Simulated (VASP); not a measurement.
Crystal: MgSe.

```xyz
2
Lattice="0.0000 2.7255 2.7255 2.7255 0.0000 2.7255 2.7255 2.7255 0.0000" Properties=species:S:1:pos:R:3 pbc="T T T"
Se    2.7255    2.7255    2.7255
Mg    0.0000    0.0000    0.0000
```

Base run:

* Program: VASP 6.6.1
* Functional: HSE06
* Potentials or basis: VASP PAW PBE potentials, release 64 (Se, Mg)
* Cutoff: 520 eV
* k mesh: 6 × 6 × 6
* Occupations: gaussian, width 0.02 eV
* Spin: no spin polarisation

Its results: band gap on the k mesh 2.67 eV, indirect (least direct gap 3.60 eV); pressure 0.2 GPa.

Task: The run is repeated on the same cell with these changes: functional from HSE06 to r2SCAN-EpsX. What comes out?

Result: Band gap on the k mesh 3.25 eV, indirect (least direct gap 4.28 eV); pressure 0.0 GPa.

Caveats: the PAW data sets were made with another functional, which shifts forces and pressure a little.

Wall time of the runs with 2 atoms in the input: HSE06 band structure, 4.1 min; r2SCAN-EpsX band structure, 4.2 min. They ran on 4 MPI ranks of Intel Xeon 6975P-C (Granite Rapids). This isn't a like-for-like benchmark. The hosts were shared with other jobs, which can slow a run.
